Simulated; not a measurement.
The system is EuN.

```xyz
2
Lattice="0.0000 2.5070 2.5070 2.5070 0.0000 2.5070 2.5070 2.5070 0.0000" Properties=species:S:1:pos:R:3 pbc="T T T"
Eu    0.0000    0.0000    0.0000
N     2.5070    2.5070    2.5070
```

Base run:

- Program: an electronic-structure code
- Functional: PBEsol
- Potentials or basis: all-electron LAPW, scalar-relativistic
- Cutoff: 299 eV (chosen from the basis error)
- Basis error allowed: 0.001 eV/atom
- k mesh: 7 × 7 × 7
- Occupations: fermi-dirac, width 0.05 eV
- Spin: collinear spin, ferromagnetic start
- Starting moments: [7.0, 0.0] μB

Its results: pressure -3.4 GPa; net moment 6.00 μB per cell; site moments Eu +6.29; N -0.38 μB.

**Question.** The run is repeated on the same cell with these changes: functional from PBEsol to LDA. What comes out?

**Answer.** Pressure -7.2 GPa; net moment 6.00 μB per cell; site moments Eu +6.28; N -0.35 μB.

LDA binds more tightly than PBEsol, so the same cell stands under less pressure.

Caveats: the k mesh is thin for a metal, which can move the energy by tens of meV per atom; an open f shell can end in a state above the lowest; a cell with one magnetic atom can't hold antiferromagnetic order, which such compounds often take.

Wall-clock times with 2 atoms in the input: LDA band structure, 16 s; PBEsol band structure, 18 s. They ran on 2 threads of Arm Neoverse V2. Launch command: `dft run input.yaml --threads 2 --pin off --max-ram 6144MiB --backend cpu --events-out ev --progress --plain --runs-dir out`. This isn't a like-for-like benchmark. The hosts were shared, and the program was a development build.
